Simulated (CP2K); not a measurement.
Runs of CP2K 2026.2 on SnSb (Stistaite). The structure is trigonal, space group R-3m (No. 166). Conventional cell: a = 4.307 Å, b = 4.307 Å, c = 10.721 Å, α = 90.00°, β = 90.00°, γ = 120.00°. Around Sb (site symmetry -3m) lie 6 Sn at 3.06 Å. Sn (site symmetry -3m) has 6 Sb at 3.06 Å as nearest neighbours. 

```tsv
level	potentials or basis	smearing	EPS_DEFAULT	NGRIDS	points a segment of the path (NPOINTS)	bands added on the path	CUTOFF of the grids	gap on the mesh (eV)	pressure (GPa)
PBEsol	POTENTIAL_UZH Sb GTH-PBE-q5, Sn GTH-PBE-q4; TZVP-MOLOPT-PBE-GTH basis	fermi-dirac 0.01 eV	1.0E-9	4	6	2	450 Ry	none	(b)
PBE	POTENTIAL_UZH Sb GTH-PBE-q5, Sn GTH-PBE-q4; TZVP-MOLOPT-PBE-GTH basis	fermi-dirac 0.1 eV	1.0E-10	4	6	4	450 Ry	none	2.8
PBE	POTENTIAL_UZH Sb GTH-PBE-q5, Sn GTH-PBE-q4; TZVP-MOLOPT-PBE-GTH basis	fermi-dirac 0.0259 eV	1.0E-10	5	6	4	450 Ry	none	2.7
r2SCAN	POTENTIAL_UZH Sb GTH-SCAN-q5, Sn GTH-SCAN-q4; TZVP-MOLOPT-SCAN-GTH basis	fermi-dirac 0.01 eV	1.0E-10	5	8	4	675 Ry	none	-2.0
LDA	GTH_POTENTIALS Sb GTH-PADE-q5, Sn GTH-PADE-q4; TZVP-MOLOPT-PBE-GTH basis	fermi-dirac 0.05 eV	1.0E-9	4	6	4	450 Ry	none	(a)
TB-mBJ	POTENTIAL_UZH Sb GTH-PBE-q5, Sn GTH-PBE-q4; TZVP-MOLOPT-PBE-GTH basis	fermi-dirac 0.1 eV	1.0E-10	4	8	2	675 Ry	none	-
```

Alike in all rows: task band structure; no spin polarisation; cell as given; k mesh 8 × 8 × 8.

Task: Fill in the values left out.

Result: (a) -2.3; (b) 1.9.

Caveats: spin-orbit coupling is left out, which moves the levels of the heavy elements; the basis of atomic orbitals isn't converged, which shifts pressures, moduli and gaps; the potentials were made for another functional, which shifts forces and pressure (some runs); this is a model potential without an energy functional, so only levels have meaning (some runs).

A k mesh can miss the band edges, and the runs leave out spin-orbit coupling on Sb, Sn.

A gap of «none» marks a metal or a gap under the smearing width.

Wall times with 2 atoms in the input: LDA band structure, 10 s; PBEsol band structure, 12 s; PBE band structure (2 runs), 14 s each; r2SCAN band structure, 24 s; TB-mBJ band structure, 49 s. They ran on 2 threads of Arm Neoverse V2. Launch command: `OMP_NUM_THREADS=2 cp2k.psmp -i snsb_bands.inp -o snsb_bands.out`. The times give a sense of scale, and aren't a controlled comparison. The hosts were shared, so the times are rough.
